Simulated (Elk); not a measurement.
# Al: equation of state with LDA

**The experiment to reproduce.**

From “The interpretation of polycrystalline coherent inelastic neutron scattering from aluminium”, 2013, pmc:3831299, for a bulk crystal of Al: bulk modulus 76.9 GPa.

The system is Al.

```
Al
1.0
     0.00000    2.02481    2.02481
     2.02481    0.00000    2.02481
     2.02481    2.02481    0.00000
Al
1
Direct
  0.00000 0.00000 0.00000
```

| Property | Result |
| --- | --- |
| Program | Elk 11.2.3 (patched build) |
| Task | equation of state |
| Functional | LDA |
| Potentials or basis | APW+lo converged |
| rgkmax | 10 |
| k mesh | 11 × 11 × 11 |
| Occupations | fermi-dirac, width 0.05 eV |
| Spin | no spin polarisation |
| Local orbitals added to the species files | ["Al d"] |
| Muffin-tin radii | Al 2.2 bohr |
| gmaxvr | 20 |
| lmaxapw | 10 |
| lmaxo | 8 |
| nrmtscf | 1.5 |
| nxlo | 2 |
| lorbcnd | yes |
| nempty | 8 |
| epspot | 1e-06 |
| epsengy | 1e-05 |
| maxscl | 120 |
| tforce | yes |

```
Equilibrium volume                      : 15.83 Å³/atom
Bulk modulus                            : 85 GPa
Pressure derivative of the bulk modulus : 4.6
```

Energy against volume, from the lowest point:
```tsv
volume (Å³/atom)	energy (meV/atom)
15.607	0.66
15.939	0.00
16.271	2.90
16.603	8.98
16.935	17.87
17.267	29.28
17.599	42.89
```

All runs of the series together: 64 s on 2 threads of Arm Neoverse V2, on a shared host.

A measured bulk modulus of Al is 76.9 GPa (quoted in “The interpretation of polycrystalline coherent inelastic neutron scattering from aluminium”, 2013, pmc:3831299); the calculated 85 GPa misses it by +10.8 %. The fit is for a static lattice scaled at fixed shape and fixed fractional positions. The cell as given is a measured one (16.60 Å³/atom); LDA puts the equilibrium volume -4.7 % from it, thermal expansion not counted.
